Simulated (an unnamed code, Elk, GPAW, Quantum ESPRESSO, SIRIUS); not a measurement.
**Cost and result for the bulk modulus of HgTe**

**What was measured.** The bulk modulus of HgTe (Coloradoite) (F-43m) is reported as 43 GPa (a printed reference work). The runs below try to reproduce it.

It takes space group F-43m (No. 216, cubic). Conventional cell: a = 6.429 Å, b = 6.429 Å, c = 6.429 Å, α = 90.00°, β = 90.00°, γ = 90.00°. Hg (site symmetry -43m) has 4 Te at 2.78 Å as nearest neighbours. Te (site symmetry -43m) is surrounded by 4 Hg at 2.78 Å.

```tsv
rung	level	program and potentials	cutoff (eV)	k mesh	smearing	core time	chip	bulk modulus (GPa)	miss	notes
LDA	LDA	GPAW, PAW data sets generated for this functional	600	6 × 6 × 6	fermi-dirac 0.05	-	AMD EPYC 9R45 Zen 5	47.2	+9.8 %	-
GGA	PBEsol	GPAW, PAW data sets generated for this functional	600	7 × 7 × 7	fermi-dirac 0.05	-	Arm Neoverse V2	42.1	-2.1 %	-
LDA	LDA	unnamed code, all-electron LAPW, scalar-relativistic	-	7 × 7 × 7	fermi-dirac 0.05	2.2 min	Arm Neoverse V2	47.4	+10.2 %	-
GGA	PBEsol	Quantum ESPRESSO, GBRV 1.5 PBEsol	612	7 × 7 × 7	fermi-dirac 0.05	-	Arm Neoverse V2	42.3	-1.6 %	-
LDA	LDA	SIRIUS, all-electron FP-LAPW, apw+lo standard	-	7 × 7 × 7	fermi-dirac 0.05	-	Intel Xeon 6975P-C Granite Rapids	48.0	+11.6 %	-
GGA	PBEsol	SIRIUS, all-electron FP-LAPW, apw+lo standard	-	7 × 7 × 7	fermi-dirac 0.05	-	Intel Xeon Platinum 8488C Sapphire Rapids	42.5	-1.2 %	-
GGA	PBEsol	SIRIUS, PseudoDojo 0.4.1 PBEsol standard (scalar relativistic)	1102	7 × 7 × 7	fermi-dirac 0.05	-	Intel Xeon Platinum 8375C Ice Lake	42.2	-1.9 %	-
GGA	AM05	SIRIUS, all-electron FP-LAPW, apw+lo standard	-	7 × 7 × 7	fermi-dirac 0.05	-	Arm Neoverse V2	39.3	-8.6 %	-
LDA	LDA	Elk, all-electron APW+lo, large basis	-	7 × 7 × 7	fermi-dirac 0.05	-	AMD EPYC 7R43 Zen 3	47.3	+10.0 %	-
```

Times are single runs on shared hosts, so they are rough; meshes, cutoffs and the tasks' sizes weigh on the time. Task: equation of state. All rows: no spin polarisation. Smearing widths are in eV. The cell comes from a database and isn't always the measured one. For a metal such meshes aren't converged. Meshes differ between rows, which moves values too. Meshes are those of the run's cell of 2 atoms unless a note names another. Misses use the values as printed. Runs on faulty files, with rough fits or with known faults for this quantity aren't shown. No row holds spin-orbit coupling.

By rung: LDA 47.2 to 48.0; GGA 39.3 to 42.5 (GPa). Measured: 43 GPa (a printed reference work). Closest is PBEsol with SIRIUS, all-electron FP-LAPW, apw+lo standard (-1.2 %). The runs are for a static lattice, while measurements hold temperature and zero-point motion.

Quantum ESPRESSO was version 7.5.
